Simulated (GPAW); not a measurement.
# Sb (R-3m) in GPAW: settings compared

The runs below take Sb through single point, relaxation of cell and atoms, with PBE, PBE+D4.

Program: GPAW 26.7.0. These are calculated values, not measurements. Logs are shortened: lines on timing, memory, paths and dates and some standing lists are left out, and cuts for length are marked. The log counts tension as positive stress, the text compression.

### Step 1. The crystal as given

It takes space group R-3m (No. 166, trigonal). Conventional cell: a = 4.308 Å, b = 4.308 Å, c = 11.274 Å, α = 90.00°, β = 90.00°, γ = 120.00°. Sb (site symmetry 3m) has 3 Sb at 2.91 Å as nearest neighbours.

### Step 2. Single point, PBE

Input file run.py:

```python
from ase.dft.bandgap import bandgap
from ase.io import read, write
from ase.units import GPa
from gpaw import GPAW, PW

atoms = read('Sb.cif')

calc = GPAW(mode=PW(250),
            xc='PBE',
            kpts={'size': (5, 5, 5), 'gamma': True},
            occupations={'name': 'fermi-dirac', 'width': 0.05},
            nbands=25,
            convergence={'density': 1e-05, 'energy': 1e-05},
            maxiter=80,
            txt='gpaw.txt')
atoms.calc = calc
energy = atoms.get_potential_energy()
forces = atoms.get_forces()
stress = atoms.get_stress()
calc.write('gs.gpw')
write('result.traj', atoms)
print(f'Energy: {energy:.6f} eV')
print('Forces (eV/A):')
print(forces.round(4))
print('Stress (GPa):', (stress / GPa).round(3))
print('Fermi level:', round(calc.get_fermi_level(), 4), 'eV')
print(f'Gap: {bandgap(calc)[0]:.4f} eV, direct: {bandgap(calc, direct=True)[0]:.4f} eV')
```

Input file Sb.cif:

```cif
data_Sb
_cell_length_a 4.50666183
_cell_length_b 4.50666183
_cell_length_c 4.50666183
_cell_angle_alpha 57.11017317
_cell_angle_beta 57.11017317
_cell_angle_gamma 57.11017317
_space_group_name_H-M_alt 'P1'
_space_group_name_Hall 'P 1'
_space_group_IT_number 1
loop_
_space_group_symop_operation_xyz
'x,y,z'
loop_
_atom_site_label
_atom_site_type_symbol
_atom_site_symmetry_multiplicity
_atom_site_Wyckoff_symbol
_atom_site_fract_x
_atom_site_fract_y
_atom_site_fract_z
_atom_site_occupancy
Sb1 Sb 1 a 0.7665100000 0.7665100000 0.7665100000 1
Sb2 Sb 1 a 0.2334900000 0.2334900000 0.2334900000 1
```

Potentials or basis: GPAW PAW data sets (gpaw-data 1.2.1), pw.

Started as:

```
$ OMP_NUM_THREADS=1 python run.py
```

gpaw.txt:

```text
__  _  _
 | _ |_)|_||  |
 |__||  | ||/\| - 26.7.0

Input parameters:
  mode=PW(ecut=250.0),
  convergence={'density': 1e-05, 'energy': 1e-05},
  kpts=MonkhorstPack(size=(5, 5, 5), gamma=True),
  maxiter=80,
  nbands=25,
  occupations=Occupations(name='fermi-dirac', width=0.05),
  xc=XC(name='PBE')

Diagonalizing LCAO Hamiltonian
Converting LCAO to pw mode

                     Sb

       Sb

Atoms  # Å, Bohr magnetons
|   | symbol |        x |        y |        z |    initial magnetic moments |
|---|--------|----------|----------|----------|-----------------------------|
| 0 |     Sb | 7.206056 | 3.921545 | 2.715156 | ( 0.0000,  0.0000,  0.0000) |
| 1 |     Sb | 2.195069 | 1.194559 | 0.827076 | ( 0.0000,  0.0000,  0.0000) |

Unit cell  # Å
| periodic |        x |        y |        z |  lengths |    angles |
|----------|----------|----------|----------|----------|-----------|
|      yes | 4.506662 | 0.000000 | 0.000000 | 4.506662 | 57.110173 |
|      yes | 2.447232 | 3.784317 | 0.000000 | 4.506662 | 57.110173 |
|      yes | 2.447232 | 1.331786 | 3.542231 | 4.506662 | 57.110173 |

Number of symmetries: 12
Symmetry operations  # r_c * U_cc + t_c -> r_c
|    | kind |            matrix            |
|----|------|------------------------------|
|  0 |  E   |  1, 0, 0,  0, 1, 0,  0, 0, 1 |
|  1 |  σ   |  1, 0, 0,  0, 0, 1,  0, 1, 0 |
|  2 |  σ   |  0, 1, 0,  1, 0, 0,  0, 0, 1 |
|  3 |  C3  |  0, 1, 0,  0, 0, 1,  1, 0, 0 |
|  4 |  C3  |  0, 0, 1,  1, 0, 0,  0, 1, 0 |
|  5 |  σ   |  0, 0, 1,  0, 1, 0,  1, 0, 0 |
|  6 |  C2  |  0, 0,-1,  0,-1, 0, -1, 0, 0 |
|  7 |  S6  |  0, 0,-1, -1, 0, 0,  0,-1, 0 |
|  8 |  S6  |  0,-1, 0,  0, 0,-1, -1, 0, 0 |
|  9 |  C2  |  0,-1, 0, -1, 0, 0,  0, 0,-1 |
| 10 |  C2  | -1, 0, 0,  0, 0,-1,  0,-1, 0 |
| 11 |  i   | -1, 0, 0,  0,-1, 0,  0, 0,-1 |

BZ-sampling:
  Number of BZ points: 125
  Number of IBZ points: 19

  Monkhorst-Pack size: [5, 5, 5]
  Monkhorst-Pack shift: [0, 0, 0]

K-points  # in reciprocal-cell coordinates
|     |                                coordinates |     weight |
|-----|--------------------------------------------|------------|
|   0 | (  0.00000000,   0.00000000,   0.00000000) | 0.00800000 |
|   1 | (  0.20000000,   0.00000000,  -0.20000000) | 0.04800000 |
|   2 | (  0.20000000,   0.00000000,   0.00000000) | 0.04800000 |
|   3 | (  0.20000000,   0.20000000,  -0.20000000) | 0.04800000 |
|   4 | (  0.20000000,   0.20000000,   0.00000000) | 0.04800000 |
|   5 | (  0.20000000,   0.20000000,   0.20000000) | 0.01600000 |
|   6 | (  0.40000000,  -0.20000000,  -0.20000000) | 0.04800000 |
|   7 | (  0.40000000,   0.00000000,  -0.40000000) | 0.04800000 |
|   8 | (  0.40000000,   0.00000000,  -0.20000000) | 0.09600000 |
|   9 | (  0.40000000,   0.00000000,   0.00000000) | 0.04800000 |
| ... |                                            |            |
|  18 | (  0.40000000,   0.40000000,   0.40000000) | 0.01600000 |

Plane wave coefficients: 553
Cutoff: 250.0 eV

Spin-components: 1 (collinear spins)
Bands:           25
Projectors:      12
Spin-degeneracy: 2
Datatype:        complex128

Parallelization:
  kpt:    1
  domain: 1
  band:   1

Density:
  Valence electrons: 30.0
  Components: 1
  Grid points: [18 18 18]
  Charge: 0.0  # |e|

Potential:
  Grid points: [18 18 18]

species:
  Sb:
    name:    Antimony
    Z:       51.0
    valence: 15
    core:    36
    charge:  0.0  # [|e|]
    compensation charges:
      type: gauss
      rc: 0.36  # [Å]
      lmax: 2
    cutoffs:
      filter: 2.23  # [Å]
      core: 2.23  # [Å]
    projectors
    | kind |    occ | energy [eV] | rcut [Å] |
    |------|--------|-------------|----------|
    |   5s |  2.000 |     -12.815 |    1.154 |
    |   5p |  3.000 |      -4.830 |    1.233 |
    |   4d | 10.000 |     -33.514 |    1.196 |
    |    s |        |      14.396 |    1.154 |
    |    p |        |      22.381 |    1.233 |
    |    d |        |      -6.303 |    1.196 |

    Using partial waves for Sb as LCAO basis

Reference energy: -352563.116496  # eV

eigensolver:
  PPCG
  Converge bands: occupied
  niter=2

density mixing:
  MSR1-Mixer
  Pratt-step length: 0.05
  Maximum mixing coefficient: 0.75
  Old densities: 10
  SVD Regularization: 0.005
  Good broyden scale: 1.0
  Trust region scale: 1.0
  Backstep threshold: 4.0
  History deletion threshold: 6.0
  Fourier metric: weight=20.0, sigma=0.015

occupation numbers:
  Fermi-Dirac:
    width: 0.0500  # eV

poisson solver:
  ecut: 2000.0  # eV

xc functional:
  name: PBE with 2 nearest neighbor stencil

convergence criteria:
- Maximum integral of absolute [dens]ity change: 1e-05 electrons / valence electron
- Maximum [total energy] change in last 3 cyles: 1e-05 eV / valence electron
- Maximum integral of absolute [eigenst]ate change: 4e-08 eV^2 / valence electron
maximum number of iterations: 80

SCF iterations
|iter     | |      energy | eigst |  dens |
|---------|-|-------------|-------|-------|
|iter:   1| |   -6.996506 | -0.99 |       |
|iter:   2| |   -6.998302 | -3.21 | -1.63 |
|iter:   3| |   -6.995571 | -3.33 | -1.65 |
|iter:   4| |   -6.996400 | -3.69 | -2.16 |
|iter:   5| |   -6.996468 | -5.48 | -3.11 |
|iter:   6| |   -6.996489c| -6.16 | -3.47 |
|iter:   7| |   -6.996489c| -7.62c| -4.52 |
|iter:   8| |   -6.996490c| -8.04c| -5.10c|

Converged in 8 steps
Energy contributions relative to reference atoms: (reference = -352563.116496)

Energy contributions:
  Kinetic:          56.268968
  Coulomb:         -52.865990
  Zero:              0.317998
  External:          0.000000
  Xc:              -10.716808
  Entropy:          -0.001315
  Spinorbit:         0.000000
  ----------------------------
  Free energy:      -6.997147
  Extrapolated:     -6.996490

dipole moment: (-0.000002, -0.000001, -0.000001)  # |e|*Ang

Fermi level: 7.030
Eigenvalues  # (at kpt = [0.000, 0.000, 0.000])
| band index |      eig [eV] | occ [0-2] |
|------------|---------------|-----------|
|          0 |       -22.267 |     2.000 |
|        ... |               |           |
|          7 |       -22.056 |     2.000 |
|          8 |       -21.980 |     2.000 |
|          9 |       -21.980 |     2.000 |
|         10 |        -5.754 |     2.000 |
|         11 |         2.170 |     2.000 |
|         12 |         4.877 |     2.000 |
|         13 |         5.151 |     2.000 |
|         14 |         5.151 |     2.000 |
|         15 |         9.047 |     0.000 |
|         16 |         9.655 |     0.000 |
|         17 |         9.655 |     0.000 |
|         18 |        12.105 |     0.000 |
|         19 |        12.105 |     0.000 |
|         20 |        12.226 |     0.000 |
|         21 |        13.574 |     0.000 |
|         22 |        13.996 |     0.000 |
|        ... |               |           |
|         24 |        14.716 |     0.000 |

Gap: 0.376 eV
Transition (v -> c):
  (s=0, k=13, n=14, [0.40, 0.20, 0.20]) -> (s=0, k=9, n=15, [0.40, 0.00, 0.00])
Direct/indirect transitions are different
Direct gap: 0.703 eV
Transition at: (s=0, k=13, n=14, [0.40, 0.20, 0.20])

Forces  # eV/Ang
|        x |        y |        z |
|----------|----------|----------|
| -0.02904 | -0.01581 | -0.01094 |  # Sb   0
|  0.02904 |  0.01581 |  0.01094 |  # Sb   1

Stress tensor  # eV/Ang^3
|        x |        y |        z |
|----------|----------|----------|
| 0.009484 | 0.002545 | 0.001762 |
| 0.002545 | 0.006193 | 0.000959 |
| 0.001762 | 0.000959 | 0.005472 |

# Writing to gs.gpw (mode='')
```

Run time: 7.8 s. Hardware: 1 thread of Arm Neoverse V1, shared host; peak memory 0.13 GiB.

These settings aren't checked as converged: the numbers below hold their error.

What came out:

```yaml
Free_energy: -6.9971 eV
Pressure: -1.1 GPa
Largest_force: 0.035 eV/Å
Band_gap_on_the_k_mesh: 0.38 eV, indirect (least direct gap 0.70 eV)
```

Caveat: the cutoff is short for stress and forces, so pressures can be off by a GPa or more; spin-orbit coupling is left out, which moves the levels of the heavy elements; an odd mesh through Γ misses points on the zone boundary, where band edges often lie.

### Step 3. Relaxation of cell and atoms, PBE

Input file run.py:

```python
from ase.filters import FrechetCellFilter
from ase.io import read, write
from ase.optimize import LBFGS
from gpaw import GPAW, PW

atoms = read('Sb.xyz')

calc = GPAW(mode=PW(600),
            xc='PBE',
            kpts={'size': (5, 5, 5), 'gamma': True},
            occupations={'name': 'fermi-dirac', 'width': 0.05},
            nbands=25,
            convergence={'density': 1e-06, 'energy': 1e-06, 'eigenstates': 1e-10},
            maxiter=150,
            txt='gpaw.txt')
atoms.calc = calc
opt = LBFGS(FrechetCellFilter(atoms), trajectory='relax.traj', logfile='-')
done = opt.run(fmax=0.02, steps=40)
calc.write('gs.gpw')
write('result.traj', atoms)
print('Converged:', done)
print('Cell:', atoms.cell.cellpar().round(4))
print('Volume:', round(atoms.get_volume(), 4))
print(atoms.get_scaled_positions().round(5))
```

Input file Sb.xyz:

```xyz
2
Lattice="2.1542000000 1.2437279499 3.7580000000 -2.1542000000 1.2437279499 3.7580000000 0.0000000000 -2.4874558998 3.7580000000" Properties=species:S:1:pos:R:3 pbc="T T T"
Sb     0.0000000000      0.0000000000      8.6416337400
Sb     0.0000000000      0.0000000000      2.6323662600
```

Potentials or basis: GPAW PAW data sets (gpaw-data 1.2.1), pw.

Started as:

```
$ OMP_NUM_THREADS=1 python run.py
```

gpaw.txt:

```text
__  _  _
 | _ |_)|_||  |
 |__||  | ||/\| - 26.7.0

Input parameters:
  mode=PW(ecut=600.0),
  convergence={'density': 1e-06, 'energy': 1e-06, 'eigenstates': 1e-10},
  kpts=MonkhorstPack(size=(5, 5, 5), gamma=True),
  maxiter=150,
  nbands=25,
  occupations=Occupations(name='fermi-dirac', width=0.05),
  xc=XC(name='PBE')

Diagonalizing LCAO Hamiltonian
Converting LCAO to pw mode

       Sb

       Sb

Atoms  # Å, Bohr magnetons
|   | symbol |        x |        y |        z |    initial magnetic moments |
|---|--------|----------|----------|----------|-----------------------------|
| 0 |     Sb | 0.000000 | 0.000000 | 8.641634 | ( 0.0000,  0.0000,  0.0000) |
| 1 |     Sb | 0.000000 | 0.000000 | 2.632366 | ( 0.0000,  0.0000,  0.0000) |

Unit cell  # Å
| periodic |         x |         y |        z |  lengths |    angles |
|----------|-----------|-----------|----------|----------|-----------|
[... 1511 lines left out ...]

Interpolating wave functions to new cell

       Sb
[... 416 lines left out ...]
Stress tensor  # eV/Ang^3
|         x |         y |         z |
|-----------|-----------|-----------|
| -0.000146 |  0.000000 |  0.000000 |
|  0.000000 | -0.000146 |  0.000000 |
|  0.000000 |  0.000000 | -0.000702 |

Forces  # eV/Ang
|        x |        y |        z |
|----------|----------|----------|
| -0.00000 |  0.00000 | -0.00068 |  # Sb   0
|  0.00000 | -0.00000 |  0.00068 |  # Sb   1

Interpolating wave functions to new cell

       Sb
[... 140 lines left out ...]
SCF iterations
|iter     | |      energy | eigst |  dens |
|---------|-|-------------|-------|-------|
|iter:   1| |   -8.865709 | -2.56 |       |
|iter:   2| |   -8.865705 | -4.99 | -3.16 |
|iter:   3| |   -8.865619 | -4.94 | -3.20 |
|iter:   4| |   -8.865619 | -6.60 | -3.96 |
|iter:   5| |   -8.865619c| -7.51 | -4.35 |
|iter:   6| |   -8.865619c| -8.94 | -5.27 |
|iter:   7| |   -8.865619c|-10.08c| -5.99 |
|iter:   8| |   -8.865619c|-10.79c| -6.57c|

Converged in 8 steps
Energy contributions relative to reference atoms: (reference = -352563.116496)

Energy contributions:
  Kinetic:          -0.781562
  Coulomb:          -1.126051
  Zero:              0.363768
  External:          0.000000
  Xc:               -7.321264
  Entropy:          -0.001021
  Spinorbit:         0.000000
  ----------------------------
  Free energy:      -8.866130
  Extrapolated:     -8.865619
[... 42 lines left out ...]
Forces  # eV/Ang
|       x |        y |        z |
|---------|----------|----------|
| 0.00000 |  0.00000 | -0.00150 |  # Sb   0
| 0.00000 | -0.00000 |  0.00150 |  # Sb   1

# Writing to gs.gpw (mode='')
```

It took 3.4 min on 1 thread of Arm Neoverse V1, shared host; peak memory 0.25 GiB.

What came out:

* Free energy: -8.8661 eV
* Relaxed volume: 31.66 Å³/atom
* Relaxed cell: a = 4.565 Å, b = 4.565 Å, c = 4.565 Å, α = 57.46°, β = 57.46°, γ = 57.46°
* Space group after relaxing (to 0.05 Å): R-3m (No. 166)
* Energy gained by relaxing: 11.0 meV/atom
* Ionic steps: 10
* Pressure after relaxing: 0.1 GPa
* Band gap on the k mesh: 0.38 eV, indirect (least direct gap 0.62 eV)

Step by step:
```
step  energy change (eV)  largest force (eV/Å)  pressure (GPa)  volume (Å³)
   1              0.0000                0.0213            2.31        60.41
   2             -0.0076                0.0258            1.72        60.98
   3             -0.0190                0.1408            0.07        62.80
   4             -0.0198                0.1323           -0.05        63.01
   5             -0.0216                0.0634           -0.20        63.45
   6             -0.0219                0.0195           -0.10        63.44
   7             -0.0220                0.0024            0.00        63.35
   8             -0.0220                0.0008            0.02        63.33
   9             -0.0220                0.0007            0.05        63.31
  10             -0.0220                0.0015            0.06        63.32
```

Final structure:
```cif
data_structure
_symmetry_space_group_name_H-M 'P 1'
_symmetry_Int_Tables_number 1
_cell_length_a 4.5648
_cell_length_b 4.5648
_cell_length_c 4.5648
_cell_angle_alpha 57.456
_cell_angle_beta 57.456
_cell_angle_gamma 57.456
_cell_volume 63.32
loop_
_atom_site_label
_atom_site_type_symbol
_atom_site_fract_x
_atom_site_fract_y
_atom_site_fract_z
_atom_site_occupancy
Sb1 Sb 0.76823 0.76823 0.76823 1
Sb2 Sb 0.23177 0.23177 0.23177 1
```

Caveat: the real-space grid changes only in steps as the cell moves; spin-orbit coupling is left out, which moves the levels of the heavy elements; an odd mesh through Γ misses points on the zone boundary, where band edges often lie. PBE usually gives volumes a little too large and moduli too small.

[end of part 1 of 2]
